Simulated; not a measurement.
**MnRh under pressure**

Level of theory: DFT PBEsol, scalar-relativistic, plane waves, PAW. Settings: 420 eV plane-wave cutoff, Γ-centred 14×14×14 mesh, Gaussian smearing of 0.20 eV. Collinear spin, site moments 3.4, 0.6 μB. Phonons by linear response, acoustic sum rule imposed.

Relaxed structure:
```xyz
2
Lattice="2.9878 0.0000 0.0000 0.0000 2.9878 0.0000 0.0000 0.0000 2.9878" Properties=species:S:1:pos:R:3 pbc="T T T"
Mn    0.0000    0.0000    0.0000
Rh    1.4939    1.4939    1.4939
```

In a metal, frequencies and elastic constants depend on the k mesh and the smearing, soft modes and shear constants most.

Task: The cell is relaxed again at 5 and 15 GPa. How do volume, gap and optical modes at Γ (cm⁻¹, counted from the lowest optical one; a degenerate one stands once) change?

Result:
```tsv
	0 GPa	5 GPa	15 GPa
V/V0	1.000	0.977	0.939
gap (eV)	0.00	0.00	0.00
mode 1	232	244	265
```

Time and hardware: 3 timed runs behind this (PBEsol phonon) took 77 to 91 s of wall time each, on one thread of Arm Neoverse V2. The hosts were shared, so the times are rough. The program was a development build.
